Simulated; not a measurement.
**GaIr: energy and pressure over a range of volumes**

How stiff is GaIr, and at what volume does the pressure vanish? The cell is scaled evenly, atoms carried along, and solved with LAPW, PAW and all-electron datasets made for the crystal.

Method: DFT PBEsol, scalar-relativistic.

1 further run of the same task is left out (it didn't finish).

**1. The starting structure**

It takes space group Pm-3m (No. 221, cubic). Conventional cell: a = 3.029 Å, b = 3.029 Å, c = 3.029 Å, α = 90.00°, β = 90.00°, γ = 90.00°. Ga (site symmetry m-3m) is surrounded by 8 Ir at 2.62 Å. Ir (site symmetry m-3m) has 8 Ga at 2.62 Å as nearest neighbours.

Structure file:

```
Ga Ir
1.0
     3.02850    0.00000    0.00000
     0.00000    3.02850    0.00000
     0.00000    0.00000    3.02850
Ga Ir
1 1
Direct
  0.00000 0.00000 0.00000
  0.50000 0.50000 0.50000
```

The cell is one relaxed in the Materials Project, used as it stands.

Atoms are numbered in the order of the input: Ga1, Ir2.

**2. Volume × 0.9405, LAPW**

File input.yaml:

```yaml
crystal:
  lattice:
    - [2.9672031097, 0.0, 0.0]
    - [0.0, 2.9672031097, 0.0]
    - [0.0, 0.0, 2.9672031097]
  atoms:
    - { symbol: Ga, position: [0.0, 0.0, 0.0] }
    - { symbol: Ir, position: [0.5, 0.5, 0.5] }
kpoints:
  mp_grid: { grid: [12, 12, 12] }
scf:
  occupations: { method: fermi_dirac, width: 0.08 }
hamiltonian:
  xc: pbesol
  pseudopotentials: { kind: all_electron, lapw: { basis_error: 0.001 } }
output:
  forces: true
  stress: true
  eigenvalues: true
```

Started as:

```console
> dft run input.yaml --threads 1 --pin off --max-ram 2048MiB --backend cpu --events-out ev --progress --plain --runs-dir out
```

**3. Volume × 0.9405, PAW**

input.yaml, as its differences from that of step 2:

```diff
@@ -14,3 +14,3 @@
   xc: pbesol
-  pseudopotentials: { kind: all_electron, lapw: { basis_error: 0.001 } }
+  pseudopotentials: { kind: paw }
 output:
@@ -19 +19,2 @@
   eigenvalues: true
+  efg: { contact_densities: true }
```

**4. Volume × 0.9405, crystal datasets**

input.yaml, as its differences from that of step 3:

```diff
@@ -14,3 +14,3 @@
   xc: pbesol
-  pseudopotentials: { kind: paw }
+  pseudopotentials: { kind: all_electron, datasets: crystal }
 output:
```

**5. Volume × 0.97, LAPW**

File input.yaml:

```yaml
crystal:
  lattice:
    - [2.9979076724, 0.0, 0.0]
    - [0.0, 2.9979076724, 0.0]
    - [0.0, 0.0, 2.9979076724]
  atoms:
    - { symbol: Ga, position: [0.0, 0.0, 0.0] }
    - { symbol: Ir, position: [0.5, 0.5, 0.5] }
kpoints:
  mp_grid: { grid: [12, 12, 12] }
scf:
  occupations: { method: fermi_dirac, width: 0.08 }
hamiltonian:
  xc: pbesol
  pseudopotentials: { kind: all_electron, lapw: { basis_error: 0.001 } }
output:
  forces: true
  stress: true
  eigenvalues: true
```

**6. Volume × 0.97, PAW**

input.yaml, as its differences from that of step 5:

```diff
@@ -14,3 +14,3 @@
   xc: pbesol
-  pseudopotentials: { kind: all_electron, lapw: { basis_error: 0.001 } }
+  pseudopotentials: { kind: paw }
 output:
@@ -19 +19,2 @@
   eigenvalues: true
+  efg: { contact_densities: true }
```

**7. Volume × 1.03, LAPW**

File input.yaml:

```yaml
crystal:
  lattice:
    - [3.0584877854, 0.0, 0.0]
    - [0.0, 3.0584877854, 0.0]
    - [0.0, 0.0, 3.0584877854]
  atoms:
    - { symbol: Ga, position: [0.0, 0.0, 0.0] }
    - { symbol: Ir, position: [0.5, 0.5, 0.5] }
kpoints:
  mp_grid: { grid: [12, 12, 12] }
scf:
  occupations: { method: fermi_dirac, width: 0.08 }
hamiltonian:
  xc: pbesol
  pseudopotentials: { kind: all_electron, lapw: { basis_error: 0.001 } }
output:
  forces: true
  stress: true
  eigenvalues: true
```

**8. Volume × 1.03, PAW**

input.yaml, as its differences from that of step 7:

```diff
@@ -14,3 +14,3 @@
   xc: pbesol
-  pseudopotentials: { kind: all_electron, lapw: { basis_error: 0.001 } }
+  pseudopotentials: { kind: paw }
 output:
@@ -19 +19,2 @@
   eigenvalues: true
+  efg: { contact_densities: true }
```

**9. Volume × 1.06, LAPW**

File input.yaml:

```yaml
crystal:
  lattice:
    - [3.087898126, 0.0, 0.0]
    - [0.0, 3.087898126, 0.0]
    - [0.0, 0.0, 3.087898126]
  atoms:
    - { symbol: Ga, position: [0.0, 0.0, 0.0] }
    - { symbol: Ir, position: [0.5, 0.5, 0.5] }
kpoints:
  mp_grid: { grid: [12, 12, 12] }
scf:
  occupations: { method: fermi_dirac, width: 0.08 }
hamiltonian:
  xc: pbesol
  pseudopotentials: { kind: all_electron, lapw: { basis_error: 0.001 } }
output:
  forces: true
  stress: true
  eigenvalues: true
```

**10. Volume × 1.06, PAW**

input.yaml, as its differences from that of step 9:

```diff
@@ -14,3 +14,3 @@
   xc: pbesol
-  pseudopotentials: { kind: all_electron, lapw: { basis_error: 0.001 } }
+  pseudopotentials: { kind: paw }
 output:
@@ -19 +19,2 @@
   eigenvalues: true
+  efg: { contact_densities: true }
```

**11. Volume × 1.06, crystal datasets**

input.yaml, as its differences from that of step 10:

```diff
@@ -14,3 +14,3 @@
   xc: pbesol
-  pseudopotentials: { kind: paw }
+  pseudopotentials: { kind: all_electron, datasets: crystal }
 output:
```

(Steps that only read results are left out.)

Before running it: what results should come out? Wanted: equilibrium volume; bulk modulus (for each run or level that gives them).

The runs gave:

| quantity | value |
| --- | --- |
| equilibrium volume (LAPW) | 13.774 Å³/atom |
| bulk modulus (LAPW) | 243 GPa |
| its pressure derivative (LAPW) | 5.0 |
| equilibrium volume (PAW) | 13.771 Å³/atom |
| bulk modulus (PAW) | 243 GPa |
| its pressure derivative (PAW) | 5.0 |

**Reading.** By LAPW, the pressure vanishes at 13.77 Å³/atom (-0.8 % from the starting cell) and the bulk modulus there is 243 GPa (Birch-Murnaghan, third order). PAW's volume lies -0.02 % and its modulus less than 0.1 % from LAPW's. No thermal or zero-point expansion is included. Spin-orbit coupling is left out, though the cell holds Ir; in elements this heavy it can shift bands and gaps by tenths of an eV.

Cost: 13 timed runs behind this (inputs of 2 atoms) needed 4.2 to 44 s of wall time each (median 21 s), on one thread of Arm Neoverse V1. The hosts were shared, so the times are rough. The program was a development build.
